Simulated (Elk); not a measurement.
# TiS2 (P-3m1) in Elk: equation of state

Aim: energy against volume of TiS2 in PBEsol, for its equilibrium volume and stiffness.

Everything below comes from runs of Elk 11.2.3 (patched build). Logs are shortened: lines on timing, memory, paths and dates and some standing lists are left out, and cuts for length are marked.

### Step 1. The structure

The structure is trigonal, space group P-3m1 (No. 164). The conventional cell has a = 3.412 Å, b = 3.412 Å, c = 5.695 Å, α = 90.00°, β = 90.00°, γ = 120.00°. Ti (site symmetry -3m) is surrounded by 6 S at 2.43 Å. S (site symmetry 3m) has 3 Ti at 2.43 Å as nearest neighbours.

### Step 2. Equation of state, PBEsol, 17.99 Å³/atom (volume scaled by 0.94)

elk.in reads:

```
tasks
  0

xctype
  22

rgkmax
  10.0

gmaxvr
  20.0

lmaxapw
  10

lmaxo
  10

nrmtscf
  1.5

nxlo
  2

lorbcnd
  .true.

nempty
  8

epspot
  1e-06

epsengy
  1e-05

maxscl
  120

stype
  3

swidth
  0.001837466

tforce
  .true.

sppath
  './'

avec
  6.31612196073 0.00000000000 0.00000000000
  -3.15806098046 5.46992207140 0.00000000000
  0.00000000000 0.00000000000 10.54229618010

atoms
  2
  'Ti.in'
  1
  0.0000000000 0.0000000000 0.0000000000   0.000 0.000 0.000
  'S.in'
  2
  0.6666666667 0.3333333333 0.7500000000   0.000 0.000 0.000
  0.3333333333 0.6666666667 0.2500000000   0.000 0.000 0.000

ngridk
  9 9 5
```

Ti.in reads:

```
 'Ti'                                       : spsymb
 'titanium'                                 : spname
  -22.0000                                  : spzn
   87256.20317                              : spmass
  0.426401E-06    2.2400    49.1981    500    : rminsp, rmt, rmaxsp, nrmt
   9                                        : nstsp
   1   0   1   2.00000  T                   : nsp, lsp, ksp, occsp, spcore
   2   0   1   2.00000  T
   2   1   1   2.00000  T
   2   1   2   4.00000  T
   3   0   1   2.00000  F
   3   1   1   2.00000  F
   3   1   2   4.00000  F
   3   2   2   2.00000  F
   4   0   1   2.00000  F
   1                                        : apword
    0.1500   0  F                           : apwe0, apwdm, apwve
   0                                        : nlx
   5                                        : nlorb
   0   2                                    : lorbl, lorbord
    0.1500   0  F                           : lorbe0, lorbdm, lorbve
    0.1500   1  F
   1   2                                    : lorbl, lorbord
    0.1500   0  F                           : lorbe0, lorbdm, lorbve
    0.1500   1  F
   2   2                                    : lorbl, lorbord
    0.1500   0  F                           : lorbe0, lorbdm, lorbve
    0.1500   1  F
   0   2                                    : lorbl, lorbord
    0.1500   0  F                           : lorbe0, lorbdm, lorbve
   -2.2872   0  T
   1   2                                    : lorbl, lorbord
    0.1500   0  F                           : lorbe0, lorbdm, lorbve
   -1.4164   0  T
```

S.in reads:

```
 'S'                                        : spsymb
 'sulphur'                                  : spname
  -16.0000                                  : spzn
   58450.91931                              : spmass
  0.500000E-06    2.0500    35.5775    400    : rminsp, rmt, rmaxsp, nrmt
   7                                        : nstsp
   1   0   1   2.00000  T                   : nsp, lsp, ksp, occsp, spcore
   2   0   1   2.00000  T
   2   1   1   2.00000  T
   2   1   2   4.00000  T
   3   0   1   2.00000  F
   3   1   1   2.00000  F
   3   1   2   2.00000  F
   1                                        : apword
    0.1500   0  F                           : apwe0, apwdm, apwve
   0                                        : nlx
  4    : nlorb
   0   2                                    : lorbl, lorbord
    0.1500   0  F                           : lorbe0, lorbdm, lorbve
    0.1500   1  F
   1   2                                    : lorbl, lorbord
    0.1500   0  F                           : lorbe0, lorbdm, lorbve
    0.1500   1  F
   0   2                                    : lorbl, lorbord
    0.1500   0  F                           : lorbe0, lorbdm, lorbve
   -0.6346   0  T
   2   2
    0.3000   0  F
    0.3000   1  F
```

Potentials or basis: APW+lo converged.

Run with:

```bash
$ OMP_NUM_THREADS=4 elk
```

INFO.OUT:

```text
┌─────────────────────────┐
│ Elk code version 11.2.3 │
└─────────────────────────┘

All units are atomic (Hartree, Bohr, etc.)

┌─────────────────────────────────────────────────┐
│ Ground-state run starting from atomic densities │
└─────────────────────────────────────────────────┘

Lattice vectors :
   6.316121961       0.000000000       0.000000000
  -3.158060980       5.469922071       0.000000000
   0.000000000       0.000000000       10.54229618

Reciprocal lattice vectors :
  0.9947853044      0.5743395633      -0.000000000
   0.000000000       1.148679127       0.000000000
   0.000000000      -0.000000000      0.5959977978

Unit cell volume      :    364.2225745
Brillouin zone volume :   0.6810401958

Muffin-tin inner radius fraction :   0.1000000000E-01

Nuclei treated as point charges

Species : 1 (Ti)
 parameters loaded from : Ti.in
 name : titanium
 nuclear charge    :   -22.00000000
 electronic charge :    22.00000000
 atomic mass :    87256.20317
 muffin-tin radius :    2.240000000
 number of radial points in muffin-tin :    749
 inner part over the whole radius :   0.9983235038E-02
 number on inner part of muffin-tin    :    532
 approximate nuclear radius :   0.6805665174E-04
 number of mesh points to nuclear radius :    259
 atomic positions (lattice), magnetic fields (Cartesian) :
  1 :   0.00000000  0.00000000  0.00000000    0.00000000  0.00000000  0.00000000

Species : 2 (S)
 parameters loaded from : S.in
 name : sulphur
 nuclear charge    :   -16.00000000
 electronic charge :    16.00000000
 atomic mass :    58450.91931
 muffin-tin radius :    2.050000000
 number of radial points in muffin-tin :    597
 inner part over the whole radius :   0.9890802033E-02
 number on inner part of muffin-tin    :    421
 approximate nuclear radius :   0.6195814986E-04
 number of mesh points to nuclear radius :    200
 atomic positions (lattice), magnetic fields (Cartesian) :
  1 :  -0.33333333  0.33333333 -0.25000000    0.00000000  0.00000000  0.00000000
  2 :   0.33333333 -0.33333333  0.25000000    0.00000000  0.00000000  0.00000000

Total number of atoms per unit cell :    3
Total muffin-tin volume :    119.2534916
 ratio of muffin-tin to unit cell volume :   0.3274192759

Spin treatment :
 spin-unpolarised

Number of Bravais lattice symmetries :   24
Number of crystal symmetries         :   12
Crystal has inversion symmetry
Real symmetric eigensolver will be used

k-point grid :      9     9     5
k-point offset :    0.000000000       0.000000000       0.000000000
k-point set is reduced with full crystal symmetry group
Total number of k-points :       50

Muffin-tin radius times maximum |G+k| :    10.00000000
 using average radius
Maximum |G+k| for APW functions       :    4.731861199
Maximum (1/2)|G+k|²                   :    11.19525520
Maximum |G| for potential and density :    20.00000000
Constant for pseudocharge density :   11
 order of it for each species :   18  18
 order of it for pair densities of each species (exact exchange by exxq0 0: 22) :   18  18
Radial integration step length :    1

G-vector grid sizes :     42    42    70
Number of G-vectors :    49105

Maximum angular momentum used for
 APW functions            :   10
 outer part of muffin-tin :   10
 inner part of muffin-tin :    2

Total nuclear charge    :   -54.00000000
Total core charge       :    30.00000000
Total valence charge    :    24.00000000
Total excess charge     :    0.000000000
Total electronic charge :    54.00000000

Effective Wigner radius, rₛ :    1.172091447

Number of empty states         :     24
Total number of valence states :     37
Total number of core states    :     30

Conduction state local-orbitals added automatically
Third-order local-orbitals added for an l without core states : F
Total number of local-orbitals :    444

Exchange-correlation functional :     22     0     0
 PBEsol, Phys. Rev. Lett. 100, 136406 (2008)
 gradient requirement :    1
 generalised gradient approximation (GGA)

Smearing type :    3
[... 16 lines left out ...]

Energies :
 Fermi                       :     0.11872691425437
 sum of occupied eigenvalues :     -949.00938191451
 electron kinetic            :      1659.7093277050
 core electron kinetic       :      1565.8677555491
 Coulomb                     :     -3219.4824781645
 Coulomb potential           :     -2486.3189670378
 nuclear-nuclear             :     -257.30336111811
 electron-nuclear            :     -3443.6304563025
 Madelung                    :     -1976.3229946456
 xc potential                :     -122.39974258176
 exchange                    :     -88.589855763438
 correlation                 :     -2.5662140464095
 electron entropic           :    -0.35815152396249E-05
 total energy                :     -1650.9292238509

Density of states at Fermi energy :   0.1500094742
 (states/Hartree/unit cell)

Estimated indirect band gap :   0.2012928152E-01
 from k-point 1 to k-point 37
Estimated direct band gap   :   0.4640794967E-01
 at k-point 1

Charges :
 core                        :    30.00000000
 valence                     :    24.00000000
 interstitial                :    5.760906725
 muffin-tins (core leakage)
  species : 1 (Ti)
   atom 1                    :    19.70353774     ( -0.7410900764E-06)
  species : 2 (S)
   atom 1                    :    14.26777777     (  0.1929115383E-03)
   atom 2                    :    14.26777777     (  0.1929115383E-03)
 total in muffin-tins        :    48.23909328
 total calculated charge     :    53.99961493
 total charge                :    54.00000000
 error                       :   0.3850670484E-03

┌─────────────────┐
│ Loop number : 2 │
└─────────────────┘

Energies :
 Fermi                       :     0.11966445212397
 sum of occupied eigenvalues :     -948.97313085695
 electron kinetic            :      1659.6381642580
 core electron kinetic       :      1565.8023117534
 Coulomb                     :     -3219.5154337163
 Coulomb potential           :     -2486.2667989273
 nuclear-nuclear             :     -257.30336111811
 electron-nuclear            :     -3443.7488776338
 Madelung                    :     -1976.3820342526
 xc potential                :     -122.34449618761
 exchange                    :     -88.592673740832
 correlation                 :     -2.5663603414516
 electron entropic           :    -0.45525363013127E-05
 total energy                :     -1651.0363080931

Density of states at Fermi energy :   0.1985316813
 (states/Hartree/unit cell)

Estimated indirect band gap :   0.1906145050E-01
 from k-point 1 to k-point 37
Estimated direct band gap   :   0.4506707940E-01
 at k-point 1

Charges :
 core                        :    30.00000000
 valence                     :    24.00000000
 interstitial                :    5.760549318
 muffin-tins (core leakage)
  species : 1 (Ti)
   atom 1                    :    19.71644204     ( -0.7410955174E-06)
  species : 2 (S)
   atom 1                    :    14.26150432     (  0.1929818403E-03)
   atom 2                    :    14.26150432     (  0.1929818403E-03)
 total in muffin-tins        :    48.23945068
 total calculated charge     :    53.99961478
 total charge                :    54.00000000
 error                       :   0.3852228426E-03

RMS change in Kohn-Sham potential (target) :   0.2840257042     (  0.1000000000E-05)
Absolute change in total energy (target)   :   0.1070842423     (  0.1000000000E-04)

[... 14 loops left out; their totals and residuals stand in TOTENERGY.OUT and RMSDVS.OUT ...]

┌──────────────────┐
│ Loop number : 17 │
└──────────────────┘

Energies :
 Fermi                       :     0.24117787970075
 sum of occupied eigenvalues :     -942.78967180550
 electron kinetic            :      1661.5403183786
 core electron kinetic       :      1565.6234832880
 Coulomb                     :     -3220.4392126672
 Coulomb potential           :     -2485.0822084772
 nuclear-nuclear             :     -257.30336111811
 electron-nuclear            :     -3446.6993269891
 Madelung                    :     -1977.8981084286
 xc potential                :     -119.24778170690
 exchange                    :     -88.685374555959
 correlation                 :     -2.5697062282000
 electron entropic           :    -0.21530327238043E-03
 total energy                :     -1650.1541903760

Density of states at Fermi energy :    19.96970163
 (states/Hartree/unit cell)

Estimated indirect band gap :   0.1133843065E-02
 from k-point 32 to k-point 2
Estimated direct band gap   :   0.1843206026E-01
 at k-point 32

Charges :
 core                        :    30.00000000
 valence                     :    24.00000000
 interstitial                :    5.745810091
 muffin-tins (core leakage)
  species : 1 (Ti)
   atom 1                    :    20.07337475     ( -0.7412277814E-06)
  species : 2 (S)
   atom 1                    :    14.09040758     (  0.1922538439E-03)
   atom 2                    :    14.09040758     (  0.1922538439E-03)
 total in muffin-tins        :    48.25418991
 total calculated charge     :    53.99961589
 total charge                :    54.00000000
 error                       :   0.3841069033E-03

RMS change in Kohn-Sham potential (target) :   0.3282651318E-07 (  0.1000000000E-05)
Absolute change in total energy (target)   :   0.5554019253E-05 (  0.1000000000E-04)

Convergence targets achieved

┌──────────────────┐
│ Loop number : 18 │
└──────────────────┘

Energies :
 Fermi                       :     0.24117788133624
 sum of occupied eigenvalues :     -942.78967167273
 electron kinetic            :      1661.5403184207
 core electron kinetic       :      1565.6234833873
 Coulomb                     :     -3220.4392125660
 Coulomb potential           :     -2485.0822088073
 nuclear-nuclear             :     -257.30336111811
 electron-nuclear            :     -3446.6993264486
 Madelung                    :     -1977.8981081624
 xc potential                :     -119.24778128606
 exchange                    :     -88.685374543004
 correlation                 :     -2.5697062276831
 electron entropic           :    -0.21530325253539E-03
 total energy                :     -1650.1541902193

Density of states at Fermi energy :    19.96969975
 (states/Hartree/unit cell)

Estimated indirect band gap :   0.1133841103E-02
 from k-point 32 to k-point 2
Estimated direct band gap   :   0.1843206262E-01
 at k-point 32

Charges :
 core                        :    30.00000000
 valence                     :    24.00000000
 interstitial                :    5.745810099
 muffin-tins (core leakage)
  species : 1 (Ti)
   atom 1                    :    20.07337470     ( -0.7412262590E-06)
  species : 2 (S)
   atom 1                    :    14.09040760     (  0.1922538443E-03)
   atom 2                    :    14.09040760     (  0.1922538443E-03)
 total in muffin-tins        :    48.25418990
 total calculated charge     :    53.99961589
 total charge                :    54.00000000
 error                       :   0.3841069053E-03

┌──────────────────────────────┐
│ Self-consistent loop stopped │
└──────────────────────────────┘

Warning : core states of species 2 leak from the muffin-tin :   0.1922538443E-03

Wrote STATE.OUT

Warning : forces can be off the total's slope at a low rgkmax or by a GGA

Forces :
 species :    1 (Ti)
  atom :    1
   Hellmann-Feynman          :     0.00000000    0.00000000    0.00000000
   IBS                       :    -0.00000000    0.00000000   -0.00000000
   total force               :    -0.00000000    0.00000000   -0.00000000
   total magnitude           :     0.00000000
 species :    2 (S)
  atom :    1
   Hellmann-Feynman          :    -0.00000000   -0.00000000   -0.29405626
   IBS                       :     0.00000000    0.00000000    0.28518623
   total force               :    -0.00000000    0.00000000   -0.00887003
   total magnitude           :     0.00887003
  atom :    2
   Hellmann-Feynman          :     0.00000000    0.00000000    0.29405626
   IBS                       :    -0.00000000   -0.00000000   -0.28518623
   total force               :     0.00000000   -0.00000000    0.00887003
   total magnitude           :     0.00887003
```

It took 4.8 min on 4 threads of Intel Xeon at 2.50GHz (Skylake/Cascade Lake), shared host; peak memory 0.55 GiB.

What came out:

```
Free energy                          : -44902.9830 eV
Largest force                        : 0.456 eV/Å
Band gap on the k mesh               : none (metal or under the smearing width)
Density of states at the Fermi level : 0.73 states/eV per cell
```

Caveat: forces at this basis size can be off by some per cent; some core charge leaks from the spheres.

### Step 3. Equation of state, PBEsol, 18.37 Å³/atom (volume scaled by 0.96)

Changes to elk.in since step 2:

```diff
@@ -52,5 +52,5 @@
 avec
-  6.31612196073 0.00000000000 0.00000000000
-  -3.15806098046 5.46992207140 0.00000000000
-  0.00000000000 0.00000000000 10.54229618010
+  6.36060315836 0.00000000000 0.00000000000
+  -3.18030157918 5.50844391867 0.00000000000
+  0.00000000000 0.00000000000 10.61654014865
```

Ti.in is that of step 2.

S.in is that of step 2.

Potentials or basis: APW+lo converged.

Run with:

```bash
$ OMP_NUM_THREADS=4 elk
```

INFO.OUT:

```text
┌─────────────────────────┐
│ Elk code version 11.2.3 │
└─────────────────────────┘

All units are atomic (Hartree, Bohr, etc.)

┌─────────────────────────────────────────────────┐
│ Ground-state run starting from atomic densities │
└─────────────────────────────────────────────────┘

Lattice vectors :
   6.360603158       0.000000000       0.000000000
  -3.180301579       5.508443919       0.000000000
   0.000000000       0.000000000       10.61654015

Reciprocal lattice vectors :
  0.9878285362      0.5703230713      -0.000000000
   0.000000000       1.140646143       0.000000000
   0.000000000      -0.000000000      0.5918298447

Unit cell volume      :    371.9719910
Brillouin zone volume :   0.6668518584

Muffin-tin inner radius fraction :   0.1000000000E-01

Nuclei treated as point charges

Species : 1 (Ti)
 parameters loaded from : Ti.in
 name : titanium
 nuclear charge    :   -22.00000000
 electronic charge :    22.00000000
 atomic mass :    87256.20317
 muffin-tin radius :    2.240000000
 number of radial points in muffin-tin :    749
 inner part over the whole radius :   0.9983235038E-02
 number on inner part of muffin-tin    :    532
 approximate nuclear radius :   0.6805665174E-04
 number of mesh points to nuclear radius :    259
 atomic positions (lattice), magnetic fields (Cartesian) :
[... 219 lines left out ...]
 total charge                :    54.00000000
 error                       :   0.3833770502E-03

RMS change in Kohn-Sham potential (target) :   0.1613813372E-07 (  0.1000000000E-05)
Absolute change in total energy (target)   :   0.5716726719E-05 (  0.1000000000E-04)

Convergence targets achieved

┌──────────────────┐
│ Loop number : 18 │
└──────────────────┘

Energies :
 Fermi                       :     0.23176367108935
 sum of occupied eigenvalues :     -943.29330473464
 electron kinetic            :      1661.4568993461
 core electron kinetic       :      1565.6385251809
 Coulomb                     :     -3220.3787697693
 Coulomb potential           :     -2485.5327383576
 nuclear-nuclear             :     -255.50397804296
 electron-nuclear            :     -3449.6110832415
 Madelung                    :     -1977.6124005905
 xc potential                :     -119.21746572319
 exchange                    :     -88.666276365529
 correlation                 :     -2.5662440162298
 electron entropic           :    -0.21428840705160E-03
 total energy                :     -1650.1546050934
[... 9 lines left out ...]
Charges :
 core                        :    30.00000000
 valence                     :    24.00000000
 interstitial                :    5.804475002
 muffin-tins (core leakage)
  species : 1 (Ti)
   atom 1                    :    20.03934559     ( -0.7412365122E-06)
  species : 2 (S)
   atom 1                    :    14.07808970     (  0.1918977776E-03)
   atom 2                    :    14.07808970     (  0.1918977776E-03)
 total in muffin-tins        :    48.19552500
 total calculated charge     :    53.99961662
 total charge                :    54.00000000
 error                       :   0.3833770459E-03

┌──────────────────────────────┐
│ Self-consistent loop stopped │
└──────────────────────────────┘

Warning : core states of species 2 leak from the muffin-tin :   0.1918977776E-03

Wrote STATE.OUT

Warning : forces can be off the total's slope at a low rgkmax or by a GGA

Forces :
 species :    1 (Ti)
  atom :    1
   Hellmann-Feynman          :     0.00000000   -0.00000000    0.00000000
   IBS                       :    -0.00000000    0.00000000    0.00000000
   total force               :    -0.00000000    0.00000000    0.00000000
   total magnitude           :     0.00000000
 species :    2 (S)
  atom :    1
   Hellmann-Feynman          :    -0.00000000   -0.00000000   -0.29530790
   IBS                       :     0.00000000    0.00000000    0.29152784
   total force               :     0.00000000   -0.00000000   -0.00378006
   total magnitude           :     0.00378006
  atom :    2
   Hellmann-Feynman          :    -0.00000000   -0.00000000    0.29530790
   IBS                       :     0.00000000    0.00000000   -0.29152784
   total force               :     0.00000000    0.00000000    0.00378006
   total magnitude           :     0.00378006
```

EQATOMS.OUT:

```text
Species :    1 (Ti)
 atom    1 is equivalent to atom(s)
   1

Species :    2 (S)
 atom    1 is equivalent to atom(s)
   1   2
 atom    2 is equivalent to atom(s)
   1   2
```

Wall time 5.2 min (4 threads of Intel Xeon at 2.50GHz (Skylake/Cascade Lake), shared host); peak memory 0.55 GiB.

Results:

```yaml
Free_energy: -44902.9943 eV
Largest_force: 0.194 eV/Å
Band_gap_on_the_k_mesh: none (metal or under the smearing width)
Density_of_states_at_the_Fermi_level: 0.73 states/eV per cell
```

Caveat: forces at this basis size can be off by some per cent; some core charge leaks from the spheres.

[end of part 1 of 2]
